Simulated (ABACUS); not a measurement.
# AlGaP2 under changes of volume

One of the cells (20.379 Å³/atom); the others are scaled copies at fixed shape and fractional positions:

```
Ga P Al
1.0
     3.86549    0.00000    0.00000
     0.00000    3.86549    0.00000
     0.00000    0.00000    5.45561
Ga P Al
1 2 1
Direct
  0.00000 0.00000 0.00000
  0.50000 0.00000 0.74961
  0.00000 0.50000 0.25039
  0.50000 0.50000 0.50000
```

The cell comes from a database or a generator and needn't be the stable form of this composition.

- Program: ABACUS 3.10.1
- Functional: PBEsol
- Potentials or basis: PseudoDojo NC SR 0.4.1 PBEsol standard
- Cutoff: 1102 eV
- Density cutoff: 4408 eV
- Basis: plane waves
- k mesh: 7 × 7 × 5
- Occupations: fermi-dirac, width 0.05 eV
- Spin: no spin polarisation

```tsv
volume (Å³/atom)	energy over the lowest point (meV/atom)	pressure (GPa)	gap on the mesh (eV)	largest force (eV/Å)
19.157	18.98	5.6	1.39	0.067
19.564	7.53	3.4	1.43	0.059
19.972	1.38	1.4	1.47	0.051
20.379	0.00	-0.3	1.50	0.042
20.787	2.91	-1.9	1.53	0.034
21.195	?	?	?	?
21.602	19.91	-4.7	1.59	0.017
```

Q: What does the run at 21.195 Å³/atom give?

A: Energy over the lowest point 9.68 meV/atom; pressure -3.4 GPa; gap on the mesh 1.56 eV; largest force 0.025 eV/Å.

Worked out: A Birch-Murnaghan fit of order 3 (a polynomial in V^(-2/3)) to the other rows has its minimum at 20.30 Å³/atom with B0 = V·E''(V) = 86 GPa and B' = 4.3 at fixed shape and positions, which overstates the stiffness. It gives 9.69 meV/atom at 21.195 Å³/atom, against the run's 9.68, and -dE/dV = -3.4 GPa, against -3.4. A straight line through the other rows of the gap, of slope 1.65 eV per unit of ln V, gives 1.56 eV, against the run's 1.56.

Energies are extrapolated to zero smearing.

Caveats: there are fewer bands than atomic start orbitals, so a level may be missed at k points of high symmetry; an odd mesh through Γ misses points on the zone boundary, where band edges often lie. Spin-orbit coupling on Ga is left out.

Run times: 7 timed runs behind this (PBEsol equation of state; inputs of 4 atoms) took 12 to 15 s of wall time each (median 13 s), on 4 MPI ranks of Intel Xeon 6975P-C (Granite Rapids). Launch command: `OMP_NUM_THREADS=1 mpirun -np 4 abacus > log`. The hosts were shared with other jobs, which can slow a run.
